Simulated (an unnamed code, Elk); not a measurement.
Files that Elk wrote for InSe, in atomic units. All numbers below come from DFT, PBE, all-electron APW+lo, Dirac cores, scalar-relativistic bands in Elk 11.2.3 with local patches.

```xyz
4
Lattice="2.0000 1.1547 8.3167 -2.0000 1.1547 8.3167 0.0000 -2.3094 8.3167" Properties=species:S:1:pos:R:3 pbc="T T T"
In    0.0000    0.0000    0.0000
In    0.0000    0.0000    2.7994
Se    0.0000    0.0000   15.3567
Se    0.0000    0.0000   20.7085
```

The cell is COD entry 1534648, which may be a prediction rather than a measurement; nothing was relaxed.

The runs use a Γ-centred 7×7×7 k mesh, Fermi–Dirac smearing of 0.0272 eV, R·Kmax = 8 on the mean sphere radius, lmax = 10, no spin polarisation; the unnamed code's LAPW agrees with Elk's plain run of this crystal within 0.15 eV in the gap (where the two part, Elk's levels and gaps are left out).

LINENGY.OUT

```
Species : 1 (In), atom : 1
 APW functions :
  l = 0, energy derivative = 0 :   0.1500000000    
  l = 1, energy derivative = 0 :   0.1500000000    
  l = 2, energy derivative = 0 :   0.1500000000    
  l = 3, energy derivative = 0 :   0.1500000000    
  l = 4, energy derivative = 0 :   0.1500000000    
  l = 5, energy derivative = 0 :   0.1500000000    
  l = 6, energy derivative = 0 :   0.1500000000    
  l = 7, energy derivative = 0 :   0.1500000000    
  l = 8, energy derivative = 0 :   0.1500000000    
  l = 9, energy derivative = 0 :   0.1500000000    
  l = 10, energy derivative = 0 :   0.1500000000    
 local-orbital functions :
  l.o. = 1, l = 0, energy derivative = 0 :   0.1500000000    
  l.o. = 1, l = 0, energy derivative = 1 :   0.1500000000    
  l.o. = 2, l = 1, energy derivative = 0 :   0.1500000000    
  l.o. = 2, l = 1, energy derivative = 1 :   0.1500000000    
  l.o. = 3, l = 2, energy derivative = 0 :   0.1500000000    
  l.o. = 3, l = 2, energy derivative = 1 :   0.1500000000    
  l.o. = 4, l = 1, energy derivative = 0 :   0.1500000000    
  l.o. = 4, l = 1, energy derivative = 0 :   -2.552946123    
  l.o. = 5, l = 2, energy derivative = 0 :   0.1500000000    
  l.o. = 5, l = 2, energy derivative = 0 :  -0.3574214552    
Species : 1 (In), atom : 2
 APW functions :
  l = 0, energy derivative = 0 :   0.1500000000    
  l = 1, energy derivative = 0 :   0.1500000000    
  l = 2, energy derivative = 0 :   0.1500000000    
  l = 3, energy derivative = 0 :   0.1500000000    
  l = 4, energy derivative = 0 :   0.1500000000    
  l = 5, energy derivative = 0 :   0.1500000000    
  l = 6, energy derivative = 0 :   0.1500000000    
  l = 7, energy derivative = 0 :   0.1500000000    
  l = 8, energy derivative = 0 :   0.1500000000    
  l = 9, energy derivative = 0 :   0.1500000000    
  l = 10, energy derivative = 0 :   0.1500000000    
 local-orbital functions :
  l.o. = 1, l = 0, energy derivative = 0 :   0.1500000000    
  l.o. = 1, l = 0, energy derivative = 1 :   0.1500000000    
  l.o. = 2, l = 1, energy derivative = 0 :   0.1500000000    
  l.o. = 2, l = 1, energy derivative = 1 :   0.1500000000    
  l.o. = 3, l = 2, energy derivative = 0 :   0.1500000000    
  l.o. = 3, l = 2, energy derivative = 1 :   0.1500000000    
  l.o. = 4, l = 1, energy derivative = 0 :   0.1500000000    
  l.o. = 4, l = 1, energy derivative = 0 :   -2.552946416    
  l.o. = 5, l = 2, energy derivative = 0 :   0.1500000000    
  l.o. = 5, l = 2, energy derivative = 0 :  -0.3574258433    
Species : 2 (Se), atom : 1
 APW functions :
  l = 0, energy derivative = 0 :   0.1500000000    
  l = 1, energy derivative = 0 :   0.1500000000    
  l = 2, energy derivative = 0 :   0.1500000000    
  l = 3, energy derivative = 0 :   0.1500000000    
  l = 4, energy derivative = 0 :   0.1500000000    
  l = 5, energy derivative = 0 :   0.1500000000    
  l = 6, energy derivative = 0 :   0.1500000000    
  l = 7, energy derivative = 0 :   0.1500000000    
  l = 8, energy derivative = 0 :   0.1500000000    
  l = 9, energy derivative = 0 :   0.1500000000    
  l = 10, energy derivative = 0 :   0.1500000000    
 local-orbital functions :
  l.o. = 1, l = 0, energy derivative = 0 :   0.1500000000    
  l.o. = 1, l = 0, energy derivative = 1 :   0.1500000000    
  l.o. = 2, l = 1, energy derivative = 0 :   0.1500000000    
  l.o. = 2, l = 1, energy derivative = 1 :   0.1500000000    
  l.o. = 3, l = 2, energy derivative = 0 :   0.1500000000    
  l.o. = 3, l = 2, energy derivative = 1 :   0.1500000000    
  l.o. = 4, l = 2, energy derivative = 0 :   0.1500000000    
  l.o. = 4, l = 2, energy derivative = 0 :   -1.581913309    
  l.o. = 5, l = 0, energy derivative = 0 :   0.1500000000    
  l.o. = 5, l = 0, energy derivative = 0 :  -0.5662215111E-01
  l.o. = 6, l = 2, energy derivative = 0 :   0.1500000000    
  l.o. = 6, l = 2, energy derivative = 1 :   0.1500000000    
  l.o. = 6, l = 2, energy derivative = 2 :   0.1500000000    
Species : 2 (Se), atom : 2
 APW functions :
  l = 0, energy derivative = 0 :   0.1500000000    
  l = 1, energy derivative = 0 :   0.1500000000    
  l = 2, energy derivative = 0 :   0.1500000000    
  l = 3, energy derivative = 0 :   0.1500000000    
  l = 4, energy derivative = 0 :   0.1500000000    
  l = 5, energy derivative = 0 :   0.1500000000    
  l = 6, energy derivative = 0 :   0.1500000000    
  l = 7, energy derivative = 0 :   0.1500000000    
  l = 8, energy derivative = 0 :   0.1500000000    
  l = 9, energy derivative = 0 :   0.1500000000    
  l = 10, energy derivative = 0 :   0.1500000000    
 local-orbital functions :
  l.o. = 1, l = 0, energy derivative = 0 :   0.1500000000    
  l.o. = 1, l = 0, energy derivative = 1 :   0.1500000000    
  l.o. = 2, l = 1, energy derivative = 0 :   0.1500000000    
  l.o. = 2, l = 1, energy derivative = 1 :   0.1500000000    
  l.o. = 3, l = 2, energy derivative = 0 :   0.1500000000    
  l.o. = 3, l = 2, energy derivative = 1 :   0.1500000000    
  l.o. = 4, l = 2, energy derivative = 0 :   0.1500000000    
  l.o. = 4, l = 2, energy derivative = 0 :   -1.581977572    
  l.o. = 5, l = 0, energy derivative = 0 :   0.1500000000    
  l.o. = 5, l = 0, energy derivative = 0 :  -0.5668477939E-01
  l.o. = 6, l = 2, energy derivative = 0 :   0.1500000000    
  l.o. = 6, l = 2, energy derivative = 1 :   0.1500000000    
  l.o. = 6, l = 2, energy derivative = 2 :   0.1500000000
```

EVALCORE.OUT

```
Species :    1 (In), atom :    1
 n =  1, l =  0, k =  1 :   -1019.013777    
 n =  2, l =  0, k =  1 :   -152.2699329    
 n =  2, l =  1, k =  1 :   -141.9761584    
 n =  2, l =  1, k =  2 :   -134.2261204    
 n =  3, l =  0, k =  1 :   -28.64157979    
 n =  3, l =  1, k =  1 :   -24.48824268    
 n =  3, l =  1, k =  2 :   -23.08826621    
 n =  3, l =  2, k =  2 :   -15.74501443    
 n =  3, l =  2, k =  3 :   -15.45817673    
 n =  4, l =  0, k =  1 :   -4.078902600    
Species :    1 (In), atom :    2
 n =  1, l =  0, k =  1 :   -1019.013760    
 n =  2, l =  0, k =  1 :   -152.2699304    
 n =  2, l =  1, k =  1 :   -141.9761543    
 n =  2, l =  1, k =  2 :   -134.2261168    
 n =  3, l =  0, k =  1 :   -28.64157874    
 n =  3, l =  1, k =  1 :   -24.48824152    
 n =  3, l =  1, k =  2 :   -23.08826514    
 n =  3, l =  2, k =  2 :   -15.74501397    
 n =  3, l =  2, k =  3 :   -15.45817628    
 n =  4, l =  0, k =  1 :   -4.078903468    
Species :    2 (Se), atom :    1
 n =  1, l =  0, k =  1 :   -459.0346452    
 n =  2, l =  0, k =  1 :   -58.66708822    
 n =  2, l =  1, k =  1 :   -52.59090367    
 n =  2, l =  1, k =  2 :   -51.05620874    
 n =  3, l =  0, k =  1 :   -7.473478951    
 n =  3, l =  1, k =  1 :   -5.395831862    
 n =  3, l =  1, k =  2 :   -5.180052612    
Species :    2 (Se), atom :    2
 n =  1, l =  0, k =  1 :   -459.0347121    
 n =  2, l =  0, k =  1 :   -58.66714813    
 n =  2, l =  1, k =  1 :   -52.59096388    
 n =  2, l =  1, k =  2 :   -51.05626888    
 n =  3, l =  0, k =  1 :   -7.473544518    
 n =  3, l =  1, k =  1 :   -5.395897234    
 n =  3, l =  1, k =  2 :   -5.180118063
```

The reference level, the valence-band top, lies at 0.16333 Ha. How far below it, in eV, is the 3s level of the first atom?

783.82 eV.

Wall time of the runs with 4 atoms in the input: unnamed code, 2.8 min on one thread of Arm Neoverse V2. The hosts were shared, so the times are rough. The unnamed code was a development build.
